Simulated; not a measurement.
**39K NMR of the central transition in K3Sb**

Cell: a structure deposited in the COD, its atoms then relaxed with PBE in this cell.

Space group P6_3/mmc (No. 194); a = 6.0250, c = 10.6930 Å, γ = 120.00°.

```csv
site,Wyckoff,site symmetry,x,y,z
K1,2b,-6m2,0.0000,0.0000,0.2500
K3,4f,3m.,0.3333,0.6667,0.5824
Sb,2c,-6m2,0.3333,0.6667,0.2500
```

One atom of each set is listed.

The numbers come from a DFT calculation (PBE, plane waves and PAW, scalar-relativistic, 420 eV cutoff, Γ-centred 7×7×3 k-points, Fermi–Dirac smearing 0.01 eV).

39K has I = 3/2 and Q = 60.30 mb (Pyykkö 2018); at 7.05 T its Larmor frequency is ν₀ = 14.0 MHz. Only the quadrupole interaction is simulated: positions count from each site's isotropic chemical shift, and shift anisotropy, dipolar and J coupling are left out.

(1) What does the 39K spectrum (static powder) show for each site?

Results:

(1) 

```csv
site,first shell,C_Q (MHz),η,P_Q (MHz),δ_QIS (ppm),breadth (kHz)
K1,"3 Sb at 3.48 Å, 6 K at 3.91 Å",5.50,0.00,5.50,-3843,281
K3,"4 Sb at 3.55–3.91 Å, 7 K at 3.58–3.91 Å",-1.71,0.00,1.71,-370,27.0
```

δ_QIS = −(ν_Q²/30ν₀²)[I(I+1) − 3/4](1 + η²/3) × 10⁶ ppm with ν_Q = 3|C_Q|/[2I(2I−1)]; it falls as 1/B₀² in ppm, and the breadth as 1/B₀ in kHz.

An axis of threefold or higher order runs through K1 and K3, so V_zz lies along it and η is zero.

With ν_Q/ν₀ up to 0.20, terms beyond second order are no longer negligible.

Without spin–orbit coupling (the program notes it for Sb) the gradients can shift by some per cent, and by up to a factor of two, as the program warns. With a gap of 0.5 eV on this mesh, the gradients can still move by some per cent as the k-mesh gets denser.

Time and hardware: the run behind this (8 atoms in its input) needed 26 s of wall time on one thread of Arm Neoverse V2. Launch command: `dft run input.yaml --threads 1 --pin off --max-ram 3072MiB --backend cpu --events-out ev --progress --plain --runs-dir out`. The host was shared with other jobs. The program was a development build.
